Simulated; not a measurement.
Relax this structure to zero stress and force, keeping its symmetry:

Space group Cmcm (No. 63). a = 2.906 Å, b = 9.394 Å, c = 7.337 Å, α = 90.00°, β = 90.00°, γ = 90.00°
```
atom site symmetry x y z
  Re    4c m2m  0.0000  0.4239  0.7500
  Re    8f m..  0.0000  0.1332  0.5652
   B    4c m2m  0.5000  0.2447  0.7500
```

Theory: DFT PBE, scalar-relativistic, plane waves, PAW.

Plane waves to 420 eV, a k mesh through Γ of 12×12×6 on the computed 8-atom cell and Gaussian smearing (0.10 eV); no spin polarisation.

**Question.** What does it relax to?

**Answer.** The volume is unchanged to within 0.01 Å³/atom to 12.52 Å³/atom, and the energy changes by under 0.1 meV/atom. Final structure:
```xyz
8
Lattice="1.4520 -4.6982 0.0000 1.4520 4.6982 0.0000 0.0000 0.0000 7.3412" Properties=species:S:1:pos:R:3 pbc="T T T"
Re    1.4520   -0.7170    1.8353
Re    1.4520    0.7170    5.5059
Re    1.4520   -3.4486    0.4818
Re    1.4520    3.4486    4.1524
Re    1.4520    3.4486    6.8594
Re    1.4520   -3.4486    3.1888
B     1.4520    2.3029    1.8353
B     1.4520   -2.3029    5.5059
```

Spin–orbit coupling is left out, which can shift energies with elements as heavy as these.

Cost: 1 run of about 4.5 core-minutes, on Arm Neoverse V2 (shared hosts).